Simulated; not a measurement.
Relaxed structure of H2O on the (001) surface of SnS2, one molecule per 46.7 Å² (the molecule's atoms stand last):

```
CELL_PARAMETERS angstrom
7.33948 0.00000 0.00000
-3.66974 6.35618 0.00000
0.00000 0.00000 20.95629
ATOMIC_POSITIONS crystal
S 0.16667 0.33333 0.38175
S 0.16667 0.83333 0.38175
S 0.66667 0.33333 0.38175
S 0.66667 0.83333 0.38175
Sn 0.00061 0.00029 0.45251
Sn 0.99929 0.49976 0.45208
Sn 0.49994 0.00043 0.45293
Sn 0.50015 0.49915 0.45229
S 0.33304 0.16711 0.52321
S 0.33297 0.66570 0.52300
S 0.83416 0.16705 0.52312
S 0.83325 0.66639 0.52313
O 0.48846 0.99230 0.65377
H 0.63782 0.04488 0.65942
H 0.43754 0.85625 0.63341
```

These are results of DFT PBE+D3(BJ), scalar-relativistic, plane waves, PAW, not measurements. Plane waves to 420 eV, a k mesh through Γ of 3×3×1 on the computed 15-atom cell and Gaussian smearing (0.05 eV); no spin polarisation. A dipole correction removes the field between periodic images along c.

The slab and the molecular layer are also computed alone at these places.

Problem. How does the adsorption energy per molecule split into interaction and deformation?

Solution. E_ads = -0.151 eV: interaction of the rigid parts -0.143 eV, deformation of the slab +0.003 eV, deformation of the molecule with its lateral interactions -0.011 eV.

Problem. How much charge moves across the plane at z = 12.12 Å, midway between slab and molecule?

Solution. No net charge (under 0.01 e); half the integral of |Δρ| is 0.08 e.

Wall times, where recorded: PBE+D3(BJ) cell relaxation (3 atoms), 7 s on 2 threads; PBE+D3(BJ) single point (3 runs, 3 to 15 atoms), 3.9 to 26 s each on 2 threads; PBE+D3(BJ) relaxation (5 runs, 3 to 15 atoms), 25 s to 8.1 min each on 1 to 2 threads. They ran on Arm Neoverse V1 or Arm Neoverse V2 (where recorded). This isn't a like-for-like benchmark. Some hosts were shared with other jobs. The program was a development build.
